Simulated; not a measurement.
Runs of the program on TiSe2. Symmetry: P-3m1, No. 164, trigonal system. The conventional cell has a = 3.536 Å, b = 3.536 Å, c = 6.004 Å, α = 90.00°, β = 90.00°, γ = 120.00°. Se (site symmetry 3m) is surrounded by 3 Ti at 2.55 Å. Ti (site symmetry -3m) has 6 Se at 2.55 Å as nearest neighbours.

```csv
level,gap on the mesh (eV),pressure (GPa),relaxed volume (Å³/atom)
RPBE,none,0.0,(a)
PBEsol,none,0.0,20.69
revPBE,none,0.0,31.40
BLYP,none,0.0,35.13
```

Alike in all rows: task relaxation of cell and atoms; potentials or basis built-in PAW; no spin polarisation; cell relaxed; k mesh 9 × 9 × 5; cutoff (eV) 420; smearing fermi-dirac 0.05 eV.

Question: Fill in the values left out.

Answer: (a) 30.71.

Caveats: the plane-wave basis is chosen anew once the cell has moved, so the energies of steps on either side of that aren't comparable; the PAW data sets come from PBE, with cores solved anew for the run's functional, which leaves a small shift of forces and pressure; the volume moved by over 15 % (some runs); this functional lacks dispersion, which binds the layers, so the pressure and a relaxed spacing across them are unreliable, and here the layers came unbound (some runs); this functional lacks dispersion, which binds the layers, so the pressure and a relaxed spacing across them are unreliable (some runs).

A k mesh can miss the band edges, and the runs leave out spin-orbit coupling on Se.

A gap of «none» marks a metal or a gap under the smearing width.

Runs at the PBE level aren't shown here.

Wall-clock times with 3 atoms in the input: PBEsol cell relaxation, 15 s; RPBE cell relaxation, 53 s; revPBE cell relaxation, 60 s; BLYP cell relaxation, 77 s. They ran on 2 threads of Arm Neoverse V2. Launch command: `dft run input.yaml --threads 2 --pin off --max-ram 5632MiB --backend cpu --events-out ev --progress --plain --runs-dir out`. Each time covers all that its run computed. The hosts were shared with other jobs. The program was a development build.
